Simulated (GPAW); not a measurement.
GaN:

```xyz
2
Lattice="0.0000 2.1352 2.1352 2.1352 0.0000 2.1352 2.1352 2.1352 0.0000" Properties=species:S:1:pos:R:3 pbc="T T T"
Ga    0.0000    0.0000    0.0000
N     2.1352    2.1352    2.1352
```

Measurements of this composition are mostly on another form, of space group No. 186.

```yaml
Program: GPAW 26.7.0
Task: relaxation of cell and atoms
Functional: BLYP
Dispersion: D4
Potentials_or_basis: PAW data sets generated in the run's folder for this functional
Cutoff: 800 eV
Basis: pw
k_mesh: 11 × 11 × 11
Occupations: fermi-dirac, width 0.05 eV
Spin: no spin polarisation
```

At the start: pressure -5.1 GPa; volume 9.74 Å³/atom.

Q: Where does the relaxation end?

A: Over 3 steps the energy falls by 2.6 meV/atom and the volume is 9.51 Å³/atom (-2.3 %); space group Fm-3m (No. 225, to 0.05 Å).

Step by step:
```
step  energy change (eV)  largest force (eV/Å)  pressure (GPa)  volume (Å³)
   1              0.0000                0.0000           -5.12        19.47
   2             -0.0030                0.0000           -3.67        19.34
   3             -0.0052                0.0000            0.14        19.02
```

Final structure:
```
Ga N
1.0
     0.00015    2.11891    2.11891
     2.11891    0.00015    2.11891
     2.11891    2.11891    0.00015
Ga N
1 1
Cartesian
  0.0000 0.0000 0.0000
  2.1190 2.1190 2.1190
```

Caveat: the data sets keep Ga 3d, Li 1s and Be 1s frozen, and some such compounds lay over 1.5 % in volume off other programs; the real-space grid changes only in steps as the cell moves.

Time and hardware: the BLYP+D4 cell relaxation behind this (2 atoms in its input) took 47 s of wall time on one thread of Arm Neoverse V2. The host was shared, so the time is rough.
